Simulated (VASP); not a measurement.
Crystal: AlPt3.

```
CELL_PARAMETERS angstrom
3.88993 0.00000 0.00000
0.00000 3.88993 0.00000
0.00000 0.00000 3.88993
ATOMIC_POSITIONS crystal
Pt 0.50000 0.00000 0.50000
Pt 0.50000 0.50000 0.00000
Pt 0.00000 0.50000 0.50000
Al 0.00000 0.00000 0.00000
```

The cell comes from a database or a generator and needn't be the stable form of this composition.

Base run:

* Program: VASP 6.6.1
* Functional: r2SCAN
* Potentials or basis: VASP PAW PBE potentials, release 64 (Pt, Al)
* Cutoff: 520 eV
* k mesh: 5 × 5 × 5
* Occupations: tetrahedron
* Spin: no spin polarisation
* Hubbard terms: Pt d U = 8 eV

Its results: band gap on the k mesh none (metal or under the smearing width); pressure -18.5 GPa.

Problem. The run is repeated on the same cell with these changes: hubbard terms from Pt d U = 8 eV to Pt d U = 5 eV. What comes out?

Solution. Band gap on the k mesh none (metal or under the smearing width); pressure -10.2 GPa.

Caveats: the PAW data sets were made with another functional, which shifts forces and pressure a little; U without spin polarisation on a metal has little footing; the U is typed as a test and isn't derived for this compound; tetrahedron occupations give inexact forces and stress in metals.

Cost: of two timed runs behind this (inputs of 4 atoms), the shorter took 86 s of wall time and the longer 1.7 min, on one MPI rank of AMD EPYC 7R13 (Zen 3). Launch command: `mpirun -np 1 vasp_std > vasp.out`. The hosts were shared with other jobs, which can slow a run.
